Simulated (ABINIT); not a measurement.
A calculation with ABINIT 10.8.3 (patched build) of TlI (native input, structure typed inline):

Contents of run.abi:

```
# Pseudopotentials
pp_dirpath "./"
pseudos "Tl.GGA_PBE-JTH.xml, I.GGA_PBE-JTH.xml"

# Structure
acell 3*1.0 Angstrom
rprim
     4.1980000000     0.0000000000     0.0000000000
     0.0000000000     4.1980000000     0.0000000000
     0.0000000000     0.0000000000     4.1980000000
ntypat 2
znucl 81 53
natom 2
typat 1 2
xcart
     0.0000000000     0.0000000000     0.0000000000
     2.0990000000     2.0990000000     2.0990000000 Angstrom

# Plane-wave basis
ecut 598.650497 eV
pawecutdg 44.0

# k points
kptopt 1
ngkpt 6 6 6
nshiftk 1
shiftk 0.0 0.0 0.0

# Exchange and correlation
ixc 11

# Bands and occupations
nband 14
occopt 3
tsmear 0.05 eV

# SCF cycle
nstep 100
tolvrs 1.0e-9

# Output
iomode 3
prtwf 0
prtden 0
prteig 0
prtebands 0
enunit 1
```

Potentials or basis: JTH PAW PBE v2.0.

Run with:

```console
$ abinit run.abi > log 2>&1
```

Q: Write the same calculation in another form: ASE script, structure typed inline.

A: As run:

Contents of run.py:

```python
import json, os
import numpy as np
from ase.units import GPa
from ase.calculators.abinit import Abinit, AbinitProfile
from ase import Atoms

atoms = Atoms(['Tl', 'I'],
              cell=[[4.198, 0.0, 0.0], [0.0, 4.198, 0.0], [0.0, 0.0, 4.198]],
              scaled_positions=[[0.0, 0.0, 0.0], [0.5, 0.5, 0.5]],
              pbc=True)

profile = AbinitProfile(command='abinit', pp_paths=[os.path.abspath('pseudos')])
params = dict(
    pps='pawxml', xc='PBE',
    ecut=598.6505,
    pawecutdg=1197.301,
    kptopt=1,
    ngkpt=[6, 6, 6],
    nshiftk=1,
    shiftk=[0.0, 0.0, 0.0],
    ixc=11,
    nband=14,
    occopt=3,
    tsmear=0.05,
    nstep=100,
    tolvrs=1e-09,
    prtwf=0,
    prtden=0,
)

atoms.calc = Abinit(profile=profile, directory='run', **params)
energy = atoms.get_potential_energy()
forces = atoms.get_forces()
stress = atoms.get_stress()
print(f'energy {energy:.6f} eV')
print('forces (eV/A)')
print(np.round(forces, 5))
print('stress (GPa, Voigt, tension positive)', np.round(stress / GPa, 4))
json.dump(dict(energy=energy, forces=forces.tolist(), stress=stress.tolist(), cell=atoms.cell.tolist(), frac=atoms.get_scaled_positions(wrap=False).tolist()), open('results.json', 'w'))
```

Potentials or basis: JTH PAW PBE v2.0.

The run is started by

```console
$ python run.py
```

Both were run:

|  | native input, structure typed inline | ASE script, structure typed inline |
| --- | --- | --- |
| Pressure | 1.2 GPa | 1.2 GPa |
| Band gap on the k mesh | 1.61 eV, indirect (least direct gap 1.97 eV) | 1.61 eV, indirect (least direct gap 1.97 eV) |
| Valence electrons inside the program's atomic spheres | Tl 10.68; I 3.95 | Tl 10.68; I 3.95 |

Keys that steer only the numerical path or the files written may differ.

Caveat: spin-orbit coupling is left out, which as a rule narrows the gap of such compounds by several tenths of an eV.

Time and hardware: of two timed runs behind this (PBE single point; inputs of 2 atoms), the shorter took 21 s of wall time and the longer 22 s, on one thread of Arm Neoverse V2. The hosts were shared with other jobs, which can slow a run.
